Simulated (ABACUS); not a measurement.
# SiC (Moissanite 3C) (F-43m) in ABACUS: further runs, part 2 of 2

ABACUS 3.10.1.

**3. Relaxation of cell and atoms, rPW86PBE**

The input, run_abacus.py:

```python
"""Relaxation by an ASE optimiser with ABACUS as a small file-based calculator."""
import re
import subprocess
import numpy as np
from ase.calculators.calculator import Calculator, all_changes
from ase.filters import FrechetCellFilter
from ase.io import read
from ase.optimize import BFGS
from ase.stress import full_3x3_to_voigt_6_stress
from ase.units import Bohr, GPa

atoms = read("POSCAR")
atoms = atoms[(-atoms.numbers).argsort(kind="stable")]  # ABACUS lists atoms element by element
pseudo = {'Si': 'Si.upf', 'C': 'C.upf'}
orbital = {}
magmoms = None
kmesh = [8, 8, 8]
params = {
    'suffix': 'SiC',
    'calculation': 'scf',
    'basis_type': 'pw',
    'pseudo_dir': './',
    'symmetry': 1,
    'dft_functional': 'GGA_X_RPW86+GGA_C_PBE',
    'ecutwfc': 82,
    'pseudo_rcut': 10,
    'nspin': 1,
    'nbands': 8,
    'ks_solver': 'dav',
    'smearing_method': 'fd',
    'smearing_sigma': 0.00367493,
    'scf_thr': 1e-08,
    'scf_nmax': 100,
    'mixing_type': 'broyden',
    'mixing_beta': 0.7,
    'cal_force': 1,
    'cal_stress': 1,
    'kpar': 4,
}

def write_input(atoms):
    symbols = atoms.get_chemical_symbols()
    elements = list(dict.fromkeys(symbols))
    lines = ["ATOMIC_SPECIES"] + [f"{e} {atoms.get_masses()[symbols.index(e)]:.4f} {pseudo[e]}" for e in elements]
    if orbital:
        lines += ["", "NUMERICAL_ORBITAL"] + [orbital[e] for e in elements]
    lines += ["", "LATTICE_CONSTANT", f"{1 / Bohr:.10f}", "", "LATTICE_VECTORS"]
    lines += [" ".join(f"{x:.10f}" for x in v) for v in atoms.cell]
    lines += ["", "ATOMIC_POSITIONS", "Direct"]
    for e in elements:
        lines += ["", e, "0.0", str(symbols.count(e))]
        for i, p in enumerate(atoms.get_scaled_positions(wrap=False)):
            if symbols[i] == e:
                mag = "" if magmoms is None else " mag " + " ".join(str(x) for x in (magmoms[i] if isinstance(magmoms[i], list) else [magmoms[i]]))
                lines.append(" ".join(f"{x:.10f}" for x in p) + " 1 1 1" + mag)
    open("STRU", "w").write("\n".join(lines) + "\n")
    open("KPT", "w").write("K_POINTS\n0\nGamma\n%d %d %d 0 0 0\n" % tuple(kmesh))
    open("INPUT", "w").write("INPUT_PARAMETERS\n" + "".join(f"{k:<20s}{v}\n" for k, v in params.items()))

class Abacus(Calculator):
    implemented_properties = ["energy", "free_energy", "forces", "stress"]

    def calculate(self, atoms=None, properties=("energy",), system_changes=all_changes):
        super().calculate(atoms, properties, system_changes)
        write_input(self.atoms)
        subprocess.run(['mpirun', '-np', '4', 'abacus'], check=True)
        log = open("OUT.SiC/running_scf.log").read()
        if "charge density convergence is achieved" not in log:
            raise RuntimeError("SCF not converged")
        rows = lambda title, n: np.array([l.split()[-3:] for l in log.split(title)[-1].split("\n")[2:2 + n]], float)
        energy = float(re.findall(r"FINAL_ETOT_IS (\S+)", log)[-1])
        stress = -rows("TOTAL-STRESS", 3) / 10 * GPa  # ABACUS prints kbar, compression positive
        self.results = dict(energy=energy, free_energy=energy, forces=rows("TOTAL-FORCE", len(self.atoms)), stress=full_3x3_to_voigt_6_stress(stress))

atoms.calc = Abacus()
opt = BFGS(FrechetCellFilter(atoms), logfile="opt.log", trajectory="relax.traj")
print("optimiser converged:", opt.run(fmax=0.01, steps=60))
```

The input, POSCAR:

```
SiC
1.0
    0.0000000000      2.1790000000      2.1790000000
    2.1790000000      0.0000000000      2.1790000000
    2.1790000000      2.1790000000      0.0000000000
Si C
1 1
Direct
    0.0000000000      0.0000000000      0.0000000000
    0.7500000000      0.7500000000      0.7500000000
```

Potentials or basis: PseudoDojo NC SR 0.5 PBE stringent, plane waves.

Started as:

```console
OMP_NUM_THREADS=1 python run_abacus.py > log
```

running log:

```text
ABACUS v3.10.1

               Atomic-orbital Based Ab-initio Computation at UStc

 ------------------------------------------------------------------------------------

 READING GENERAL INFORMATION
                           global_out_dir = OUT.SiC/
                           global_in_card = INPUT
                               pseudo_dir = ./
                              orbital_dir =
                                    DSIZE = 4
                                    GSIZE = 1

 READING UNITCELL INFORMATION
                                    ntype = 2
                  lattice constant (Bohr) = 1.88973
              lattice constant (Angstrom) = 1

 READING ATOM TYPE 1
                               atom label = Si
                      L=0, number of zeta = 1
                      L=1, number of zeta = 1
                      L=2, number of zeta = 1
             number of atom for this type = 1

 READING ATOM TYPE 2
                               atom label = C
                      L=0, number of zeta = 1
                      L=1, number of zeta = 1
                      L=2, number of zeta = 1
             number of atom for this type = 1

                        TOTAL ATOM NUMBER = 2
DIRECT COORDINATES
    atom                   x                   y                   z     mag                  vx                  vy                  vz
taud_Si1            0.0000000000        0.0000000000        0.0000000000  0.0000        0.0000000000        0.0000000000        0.0000000000
taud_C1            0.7500000000        0.7500000000        0.7500000000  0.0000        0.0000000000        0.0000000000        0.0000000000

                          Volume (Bohr^3) = 145.539
                             Volume (A^3) = 21.5666

 Lattice vectors: (Cartesian coordinate: in unit of a_0)
                   -0            +2.20928            +2.20928
             +2.20928                  +0            +2.20928
             +2.20928            +2.20928                  +0
 Reciprocal vectors: (Cartesian coordinate: in unit of 2 pi/a_0)
            -0.226318           +0.226318           +0.226318
            +0.226318           -0.226318           +0.226318
            +0.226318           +0.226318           -0.226318
 The esolver type has been set to : ksdft_pw

                PAO radial cut off (Bohr) = 10

 Read in pseudopotential file is Si.upf
                     pseudopotential type = NC
          exchange-correlation functional = PBE
                 nonlocal core correction = 1
                        valence electrons = 4
                                     lmax = 2
                           number of zeta = 2
                     number of projectors = 6
                           L of projector = 0
                           L of projector = 0
                           L of projector = 1
                           L of projector = 1
                           L of projector = 2
                           L of projector = 2
 XC functional updated to : GGA_X_RPW86+GGA_C_PBE
          exchange-correlation functional = GGA_X_RPW86+GGA_C_PBE
                PAO radial cut off (Bohr) = 10

 Read in pseudopotential file is C.upf
                     pseudopotential type = NC
          exchange-correlation functional = PBE
                 nonlocal core correction = 1
                        valence electrons = 4
                                     lmax = 1
                           number of zeta = 2
                     number of projectors = 4
                           L of projector = 0
                           L of projector = 0
                           L of projector = 1
                           L of projector = 1
 XC functional updated to : GGA_X_RPW86+GGA_C_PBE
          exchange-correlation functional = GGA_X_RPW86+GGA_C_PBE
     initial pseudo atomic orbital number = 8

 SETUP THE ELECTRONS NUMBER
            electron number of element Si = 4
      total electron number of element Si = 4
             electron number of element C = 4
       total electron number of element C = 4
            AUTOSET number of electrons:  = 8
                           occupied bands = 4
                                   NBANDS = 8
                                   NLOCAL = 18

 SETUP THE PLANE WAVE BASIS
 energy cutoff for charge/potential (unit:Ry) = 328
[... 123 lines left out ...]
           k-point number in this process = 8
       minimum distributed K point number = 7
[... stars of the k points ...]

[... K-POINTS CARTESIAN COORDINATES: 8 rows ...]

[... K-POINTS DIRECT COORDINATES: 8 rows ...]

 SETUP PLANE WAVES FOR WAVE FUNCTIONS
     energy cutoff for wavefunc (unit:Ry) = 82
              fft grid for wave functions = [ 36, 36, 36 ]
                    number of plane waves = 2229
                         number of sticks = 223

 PARALLEL PW FOR WAVE FUNCTIONS
     PROC   COLUMNS(POT)             PW
        1            223           2229
 --------------- sum -------------------
        1            223           2229

 SETUP NONLOCAL PSEUDOPOTENTIALS IN PLANE WAVE BASIS
 Si non-local projectors:
 projector 1 L=0
 projector 2 L=0
 projector 3 L=1
 projector 4 L=1
 projector 5 L=2
 projector 6 L=2
 C non-local projectors:
 projector 1 L=0
 projector 2 L=0
 projector 3 L=1
 projector 4 L=1
      TOTAL NUMBER OF NONLOCAL PROJECTORS = 26

 Init Non-Local PseudoPotential table :
 Init Non-Local-Pseudopotential done.

                                     npwx = 1850

 Make real space PAO into reciprocal space.
       max mesh points in Pseudopotential = 1001
     dq(describe PAO in reciprocal space) = 0.01
                                    max q = 1091

 number of pseudo atomic orbitals for Si is 2
WARNING: norm of atomic wavefunction # 2 of atomic type Si is 0.999847, renormalized

 number of pseudo atomic orbitals for C is 2
WARNING: norm of atomic wavefunction # 2 of atomic type C is 0.999989, renormalized

 -------------------------------------------
 SELF-CONSISTENT
 -------------------------------------------
                                 init_chg = atomic

 PW ALGORITHM --------------- ION=   1  ELEC=   1--------------------------------

 Density error is 0.45775259813
                          Error Threshold = 0.01
----------------------------------------------------------
     Energy           Rydberg                 eV
----------------------------------------------------------
 E_KohnSham     -20.4435813392       -278.1491937398
 E_Harris       -19.3547018895       -263.3342287882
 E_Fermi        0.6672404694         9.0782723201
----------------------------------------------------------
[... 75 lines left out ...]
 Density error is 3.30621381506e-11
                          Error Threshold = 3.13885571894e-10
----------------------------------------------------------
     Energy           Rydberg                 eV
----------------------------------------------------------
 E_KohnSham     -20.5866761146       -280.0960980393
 E_KS(sigma->0) -20.5866761146       -280.0960980387
 E_Harris       -20.5866843101       -280.0962095446
 E_band         1.9742144302         26.8605653252
 E_one_elec     5.1997519094         70.7462541546
 E_Hartree      2.4261084176         33.0088984453
 E_xc           -7.5681820120        -102.9703988645
 E_Ewald        -20.6443544296       -280.8808517735
 E_entropy(-TS) -0.0000000001        -0.0000000012
 E_descf        0.0000000000         0.0000000000
 E_exx          0.0000000000         0.0000000000
 E_Fermi        0.7304677126         9.9385230964
----------------------------------------------------------

 charge density convergence is achieved
 final etot is -280.09609804 eV
 EFERMI = 9.9385230964 eV

 STATE ENERGY(eV) AND OCCUPATIONS    NSPIN == 1
 1/8 kpoint (Cartesian) = 0.0000 0.0000 0.0000 (1837 pws)
       1       -5.90132     0.00390625
       2        9.09316     0.00390625
       3        9.09316     0.00390625
       4        9.09316     0.00390625
       5        15.0292    2.37195e-47
       6        16.2076    1.37905e-57
       7        16.2076    1.37905e-57
       8        16.2076    1.37905e-57
[... 41 lines left out ...]
 6/8 kpoint (Cartesian) = 0.0000 0.0000 0.056580 (1840 pws)
       1       -5.51089      0.0234375
       2        7.97746      0.0234375
       3        8.42573      0.0234375
       4        8.42573      0.0234375
       5        15.1787    7.15292e-48
       6        15.9900    6.41689e-55
       7        17.2248    1.20917e-65
       8        17.2248    1.20917e-65

[... levels at 2 further k points ...]

------------------------------------------------------------------------------------------
 TOTAL-FORCE (eV/Angstrom)
------------------------------------------------------------------------------------------
                       Si1         0.0000000000         0.0000000000         0.0000000000
                        C1         0.0000000000         0.0000000000         0.0000000000
------------------------------------------------------------------------------------------

----------------------------------------------------------------
 TOTAL-STRESS (KBAR)
----------------------------------------------------------------
         0.0617765285         0.0000000000        -0.0000000000
         0.0000000000         0.0617765285        -0.0000000000
         0.0000000000        -0.0000000000         0.0617765285
----------------------------------------------------------------
 TOTAL-PRESSURE: 0.061777 KBAR

 --------------------------------------------
 !FINAL_ETOT_IS -280.0960980393381305 eV
 --------------------------------------------
```

What came out:

- Free energy: -280.0961 eV
- Relaxed volume: 10.78 Å³/atom
- Relaxed cell: a = 3.124 Å, b = 3.124 Å, c = 3.124 Å, α = 60.00°, β = 60.00°, γ = 60.00°
- Space group after relaxing (to 0.05 Å): F-43m (No. 216)
- Energy gained by relaxing: 11.8 meV/atom
- Ionic steps: 4
- Pressure after relaxing: 0.0 GPa
- Band gap on the k mesh: 1.68 eV, indirect (least direct gap 4.75 eV)

Step by step:
```tsv
step	energy change (eV)	largest force (eV/Å)	pressure (GPa)	volume (Å³)
1	0.0000	0.0000	8.82	20.69
2	-0.0119	0.0000	6.08	20.95
3	-0.0236	0.0000	0.22	21.54
4	-0.0237	0.0000	0.01	21.57
```

Final structure:
```xyz
2
Lattice="0.0000 2.2093 2.2093 2.2093 0.0000 2.2093 2.2093 2.2093 0.0000" Properties=species:S:1:pos:R:3 pbc="T T T"
Si    0.0000    0.0000    0.0000
C     3.3139    3.3139    3.3139
```

Caveat: the potentials were made for another functional, which shifts forces and pressure. A k mesh can miss the band edges.

**4. Single point, B86bPBE**

The input, run_abacus.py:

```python
"""ABACUS run from a structure file: ASE reads it, the script writes STRU, KPT and INPUT."""
import re
import subprocess
from ase.io import read
from ase.units import Bohr

atoms = read("SiC.xyz")
atoms = atoms[(-atoms.numbers).argsort(kind="stable")]  # ABACUS lists atoms element by element
pseudo = {'Si': 'Si.upf', 'C': 'C.upf'}
orbital = {}
magmoms = None
kmesh = [8, 8, 8]
params = {
    'suffix': 'SiC',
    'calculation': 'scf',
    'basis_type': 'pw',
    'pseudo_dir': './',
    'symmetry': 1,
    'dft_functional': 'GGA_X_B86_MGC+GGA_C_PBE',
    'ecutwfc': 82,
    'pseudo_rcut': 10,
    'nspin': 1,
    'nbands': 14,
    'ks_solver': 'dav',
    'smearing_method': 'fd',
    'smearing_sigma': 0.00367493,
    'scf_thr': 1e-08,
    'scf_nmax': 100,
    'mixing_type': 'broyden',
    'mixing_beta': 0.7,
    'cal_force': 1,
    'cal_stress': 1,
    'out_chg': 1,
    'kpar': 4,
}

symbols = atoms.get_chemical_symbols()
elements = list(dict.fromkeys(symbols))
lines = ["ATOMIC_SPECIES"] + [f"{e} {atoms.get_masses()[symbols.index(e)]:.4f} {pseudo[e]}" for e in elements]
if orbital:
    lines += ["", "NUMERICAL_ORBITAL"] + [orbital[e] for e in elements]
lines += ["", "LATTICE_CONSTANT", f"{1 / Bohr:.10f}", "", "LATTICE_VECTORS"]
lines += [" ".join(f"{x:.10f}" for x in v) for v in atoms.cell]
lines += ["", "ATOMIC_POSITIONS", "Direct"]
for e in elements:
    lines += ["", e, "0.0", str(symbols.count(e))]
    for i, p in enumerate(atoms.get_scaled_positions(wrap=False)):
        if symbols[i] == e:
            mag = "" if magmoms is None else " mag " + " ".join(str(x) for x in (magmoms[i] if isinstance(magmoms[i], list) else [magmoms[i]]))
            lines.append(" ".join(f"{x:.10f}" for x in p) + " 1 1 1" + mag)
open("STRU", "w").write("\n".join(lines) + "\n")
open("KPT", "w").write("K_POINTS\n0\nGamma\n%d %d %d 0 0 0\n" % tuple(kmesh))
open("INPUT", "w").write("INPUT_PARAMETERS\n" + "".join(f"{k:<20s}{v}\n" for k, v in params.items()))

done = subprocess.run(['mpirun', '-np', '4', 'abacus'])
if done.returncode:
    raise SystemExit(done.returncode)
log = open("OUT.SiC/running_scf.log").read()
print("final energy (eV):", re.findall(r"FINAL_ETOT_IS (\S+)", log))
```

The input, SiC.xyz:

```xyz
2
Lattice="0.0000000000 2.1790000000 2.1790000000 2.1790000000 0.0000000000 2.1790000000 2.1790000000 2.1790000000 0.0000000000" Properties=species:S:1:pos:R:3 pbc="T T T"
Si     0.0000000000      0.0000000000      0.0000000000
C      3.2685000000      3.2685000000      3.2685000000
```

Potentials or basis: unnamed-code NC PBE, plane waves.

Started as:

```console
OMP_NUM_THREADS=1 python run_abacus.py > log
```

Hardware: 4 MPI ranks of Intel Xeon Platinum 8488C (Sapphire Rapids), shared host.

The run converged. Its results:

| Item | Value |
| --- | --- |
| Free energy | -279.8881 eV |
| Pressure | 4.1 GPa |
| Band gap on the k mesh | 1.40 eV, indirect (least direct gap 4.58 eV) |

Levels at points of the mesh, in eV from the valence-band top:
```tsv
k point	band 1	band 2	band 3	band 4	band 5	band 6	band 7	band 8	band 9
(0.00, 0.00, 0.00)	-15.40	0.00	0.00	0.00	6.24	7.31	7.31	7.31	14.51
(0.50, 0.50, 0.50)	-11.84	-8.52	-1.05	-1.05	5.44	7.25	7.25	10.09	16.22
(0.50, 0.50, 0.00)	-10.39	-7.79	-3.18	-3.18	1.40	4.35	14.02	14.02	14.78
```

Caveat: the potentials were made for another functional, which shifts forces and pressure.

**5. Summary**

| task | level | potentials or basis | cell | optimiser | force threshold | max steps | cell moves | gap on the mesh (eV) | pressure (GPa) |
| --- | --- | --- | --- | --- | --- | --- | --- | --- | --- |
| single point | rPW86PBE | PseudoDojo NC SR 0.5 PBE stringent, plane waves | as given | - | - | - | - | 1.65 | 8.8 |
| relaxation of cell and atoms | rPW86PBE | PseudoDojo NC SR 0.5 PBE stringent, plane waves | relaxed | ASE BFGS | 0.01 eV/Å | 60 | yes | 1.68 | 0.0 |
| single point | B86bPBE | unnamed-code NC PBE, plane waves | as given | - | - | - | - | 1.40 | 4.1 |

Alike in all rows: no spin polarisation; k mesh 8 × 8 × 8; cutoff (eV) 1116; smearing fermi-dirac 0.05 eV.

Caveats: the potentials were made for another functional, which shifts forces and pressure.

Total energies depend on the potentials used, so only differences within one code and one set of settings carry meaning.

**6. Comparison with measurements**

Step 2. Against the measured gap of SiC, 2.4 eV (indirect; quoted in “Insight into the structural, elastic and electronic properties of a new orthorhombic 6O-SiC polytype”, 2020, pmc:7200658), the calculated 1.65 eV is off by -0.75 eV. The value is that of rPW86PBE on a finite k mesh, which can miss the band edges, without temperature or zero-point motion.

Step 4. Measured gap of SiC: 2.4 eV (indirect; quoted in “Insight into the structural, elastic and electronic properties of a new orthorhombic 6O-SiC polytype”, 2020, pmc:7200658). This calculation gives 1.40 eV (-1.00 eV). The value is that of B86bPBE on a finite k mesh, which can miss the band edges, without temperature or zero-point motion.
